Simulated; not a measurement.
# Fe (bcc type): how the settings move a single-point run

Aim: see which settings change the result for Fe (bcc type), by how much, and at what cost.

Program: an electronic-structure code. Level of theory: reference: DFT, PBE, all-electron LAPW, scalar-relativistic. These are calculated values, not measurements.

### Step 1. The starting structure

Symmetry: Im-3m, No. 229, cubic system. The conventional cell has a = 2.831 Å, b = 2.831 Å, c = 2.831 Å, α = 90.00°, β = 90.00°, γ = 90.00°. Fe (site symmetry m-3m) is surrounded by 8 Fe at 2.45 Å.

Coordinates:

```cif
data_structure
_symmetry_space_group_name_H-M 'P 1'
_symmetry_Int_Tables_number 1
_cell_length_a 4.0041
_cell_length_b 4.0041
_cell_length_c 2.4520
_cell_angle_alpha 90.000
_cell_angle_beta 90.000
_cell_angle_gamma 120.000
_cell_volume 34.05
loop_
_atom_site_label
_atom_site_type_symbol
_atom_site_fract_x
_atom_site_fract_y
_atom_site_fract_z
_atom_site_occupancy
Fe1 Fe 0.00000 0.00000 0.00000 1
Fe2 Fe 0.33333 0.66667 0.33333 1
Fe3 Fe 0.66667 0.33333 0.66667 1
```

### Step 2. The reference run

File input.yaml:

```yaml
crystal:
  lattice:
    - [0.0, 2.8313533042, -2.8313533042]
    - [-2.8313533042, 0.0, 2.8313533042]
    - [1.4156766521, 1.4156766521, 1.4156766521]
  atoms:
    - { symbol: Fe, position: [0.0, 0.0, 0.0], spin: 2.5 }
    - { symbol: Fe, position: [0.333333333, 0.666666667, 0.333333333], spin: 2.5 }
    - { symbol: Fe, position: [0.666666667, 0.333333333, 0.666666667], spin: 2.5 }
magnetization:
  spin_polarized: true
kpoints:
  mp_grid: { grid: [11, 11, 15] }
scf:
  occupations: { method: fermi_dirac, width: 0.1 }
hamiltonian:
  xc: pbe
  pseudopotentials: { kind: all_electron, lapw: { basis_error: 0.001 } }
output:
  forces: true
  stress: true
  eigenvalues: true
```

Run with:

```
dft run input.yaml --threads 3 --pin off --max-ram 9216MiB --backend cpu --events-out ev --progress --plain --runs-dir out
```

### Step 3. A run with other settings

Changes to input.yaml since step 2:

```diff
@@ -12,5 +12,6 @@
 kpoints:
-  mp_grid: { grid: [11, 11, 15] }
+  mp_grid: { grid: [14, 14, 19] }
 scf:
   occupations: { method: fermi_dirac, width: 0.1 }
+  n_extra_bands: 1
 hamiltonian:
@@ -18,2 +19,3 @@
   pseudopotentials: { kind: all_electron, lapw: { basis_error: 0.001 } }
+  hubbard: { sites: [{ species: Fe, l: d, u_eff: 6.0 }], double_counting: amf }
 output:
```

(Steps that only read results are left out.)

What does the calculation give? Wanted: for each run, ending; energy change.

The runs gave:

```csv
run,ending,energy change,cycles,time
reference,converged,-,10,81 s
"1: mp_grid.grid [14, 14, 19], n_extra_bands 1, hubbard.sites [{species: Fe, l: d, u_eff: 6.0}], hubbard.double_counting amf",refused,-,-,0.15 s
```

Residual by cycle in the longest SCF loop of each run; runs are numbered as in the table. The quantity is the density residual dr2, in eV.

```csv
cycle,reference
1,0.0198
2,0.00581
3,0.00282
4,3.5e-5
5,9.7e-8
6,1.5e-7
7,6.2e-7
8,3.0e-9
9,6.8e-12
10,2.1e-12
```

What this shows: With the changed k-point mesh, band count, Hubbard U and double counting of the Hubbard term the run ends refused. 1 of the 1 altered inputs did not end normally.

**Sources of the measured values.**

The phase is α-iron, space group Im-3m, stable at ambient pressure up to 911 °C and ferromagnetic below its Curie point. Values from reference works are called compiled below; they set the scale and are not fine tests.

The lattice constant is 2.83873 ± 0.00010 Å at room temperature and 4.2 GPa, from Rietveld refinement of neutron diffraction [2]. The bcc iron had formed by decomposition of a deuteride and made up just under half of the sample by mass [2]. A calculation should be compared at that pressure, since the lattice constant is larger at ambient pressure. In a 44 nm epitaxial film on MgO(001), EXAFS gives a nearest-neighbour distance of 2.467 ± 0.004 Å, with a general statistical error of 0.01 Å for such distances [5]. This is slightly below the usual bulk distance at ambient pressure.

The compiled room-temperature elastic constants are C₁₁ = 237, C₁₂ = 141 and C₄₄ = 116 GPa [1]. Polycrystalline iron has a Young's modulus of 213 GPa and a shear modulus of 83 GPa [8], which call for an orientational average of the calculated constants.

The compiled cohesive energy is 4.28 eV per atom at 0 K, relative to neutral ground-state atoms [7]. The α–γ transition at 911 °C takes up 0.90 kJ/mol [12]. It starts from paramagnetic iron, as the Curie point is 770 °C [10], so it does not measure the energy difference between ferromagnetic bcc and fcc iron at zero kelvin.

The same neutron refinement gives a moment of 2.1 ± 1.1 μB per atom [2], too uncertain to test a calculation; the usual value is roughly 2.2 μB. The compiled hyperfine field, from ⁵⁷Fe Mössbauer spectroscopy at 298 K, has a magnitude of 33.04 ± 0.03 T [3]; its sign is negative. The compiled spin-wave stiffness is 281 meV Å², one of several literature values between 266 and 310 meV Å² listed there [11], and the anisotropy constant K₁ is 4.8 × 10⁴ J/m³ at room temperature [9].

Low-temperature calorimetry gives a compiled electronic specific heat coefficient of 5.0 mJ/(mol K²) and a Debye temperature of 464 K [6]. The former includes many-body enhancement and so exceeds what the bare band density of states gives.

Valence-band photoemission at normal emission from epitaxial Fe on ZnSe(001) shows overlapping structures 0.3 and 0.8 eV below the Fermi level, and a further peak at 2.6 eV that is clear above two monolayers [13]. Earlier work on bulk Fe(001), quoted there, places the majority-spin features near Γ at 0.7 and 2.3 eV, and assigns a feature at 0.3 eV to minority spin [13]. Angular integration and photon energy may account for part of the difference. These are peak positions, not exact band energies at Γ, and correlation narrows the measured d bands relative to Kohn–Sham bands.

For the pure metal, the Fe 2p₃/₂ binding energy and the L₃ absorption edge both lie at 707.2 ± 0.1 eV [4]. Both involve a core hole, so neither should be compared with a ground-state core eigenvalue.

Sources

[1] a printed reference work, on elastic constants and waves in cubic crystals
[2] "Hexagonal Close-packed Iron Hydride behind the Conventional Phase Diagram" (2019, doi:10.1038/s41598-019-48817-7)
[3] a printed reference work, on Moessbauer parameters of iron-bearing minerals
[4] "Chemical Interaction and Electronic Structure in a Compositionally Complex Alloy: a Case Study by means of X-ray Absorption and X-ray Photoelectron Spectroscopy" (2020, arXiv:2009.11398)
[5] "Crystal structure and local ordering in epitaxial Fe$_{100-x}$Ga$_x$/MgO(001) films" (2018, arXiv:1802.08740)
[6] a printed reference work, on low temperature specific heats of metals
[7] a printed reference work, on covalent crystals and cohesive energies of elements
[8] a printed reference work, on elastic moduli of polycrystals and temperature coefficients
[9] a printed reference work, on magnetic properties of transition metals for spintronics
[10] a printed reference work, on magnetic properties of alloys, antiferromagnets and ferromagnetic elements
[11] a printed reference work, on exchange stiffness and micromagnetic parameters of ferromagnets
[12] a printed reference work, on enthalpies of phase change and heat capacities
[13] "Interface bonding of a ferromagnetic/semiconductor junction : a photoemission study of Fe/ZnSe(001)" (2006, arXiv:cond-mat/0601710)
